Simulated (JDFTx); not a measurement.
Crystal: Li2S.

```xyz
3
Lattice="0.0000 2.8445 2.8445 2.8445 0.0000 2.8445 2.8445 2.8445 0.0000" Properties=species:S:1:pos:R:3 pbc="T T T"
S     0.0000    0.0000    0.0000
Li    4.2668    4.2668    4.2668
Li    1.4223    1.4223    1.4223
```

| Property | Result |
| --- | --- |
| Program | JDFTx 1.7.0 (patched build) |
| Task | single point |
| Functional | PBEsol |
| Potentials or basis | PseudoDojo-SR-PBEsol-0.4.1-standard with smoothed tails |
| Cutoff | 1007 eV |
| Density cutoff | 8055 eV |
| k mesh | 8 × 8 × 8 |
| Occupations | fermi-dirac, width 0.05 eV |
| Spin | no spin polarisation |

On this cell: pressure -0.8 GPa; largest force zero by symmetry; band gap on the k mesh 3.22 eV, indirect (least direct gap 4.12 eV).

The same run follows on a disturbed copy (atoms moved at random, drawn with an rms of 0.05 Å):

```
S Li
1.0
     0.00000    2.84450    2.84450
     2.84450    0.00000    2.84450
     2.84450    2.84450    0.00000
S Li
1 2
Cartesian
  0.0333 0.0456 -0.0106
  4.2608 4.2286 4.2270
  1.4309 1.4031 1.4414
```

Question: What does the disturbed cell give?

Answer: The energy moves by +5.0 meV/atom; pressure -0.6 GPa; largest force 0.284 eV/Å; band gap on the k mesh 3.17 eV, indirect (least direct gap 4.07 eV).

Forces on the atoms (eV/Å):
```
S   -0.094 -0.268  0.012
Li   0.072  0.167  0.086
Li   0.022  0.101 -0.098
```

Stress tensor (GPa, compression positive):
```
-0.60 -0.13 -0.08
-0.13 -0.68 -0.06
-0.08 -0.06 -0.55
```

A k mesh can miss the band edges.

Of two timed runs behind this (PBEsol single point; inputs of 3 atoms), the shorter took 49 s of wall time and the longer 12 min, on one thread of Arm Neoverse V1 or Intel Xeon Platinum 8488C (Sapphire Rapids). Launch command: `jdftx -c 1 -i Li2S.in -o Li2S.out`. The hosts were shared with other jobs.
